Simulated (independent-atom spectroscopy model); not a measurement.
# Ion backscattering of BaNa₂MgP₂O₈

Material: BaNa₂MgP₂O₈, density 3.75 g/cm³ (from a DFT-relaxed cell). Simulated ion backscattering from a thin film (Rutherford cross sections with L'Ecuyer screening, mean atomic weights, no energy loss or resonances); ideal resolution, and atoms about as light as the ion give no peak.

Conditions: 3 MeV ⁷Li ions, scattering angle 170°.

```
energy (keV)  assignment  relative intensity  kinematic factor  cross section (b/sr)
         463           O                10.9            0.1544                0.0552
         858          Na                 6.5            0.2860                 0.131
         922          Mg                 3.9            0.3074                 0.159
        1201           P                13.1            0.4005                 0.266
        2449          Ba               100.0            0.8163                  4.06
```
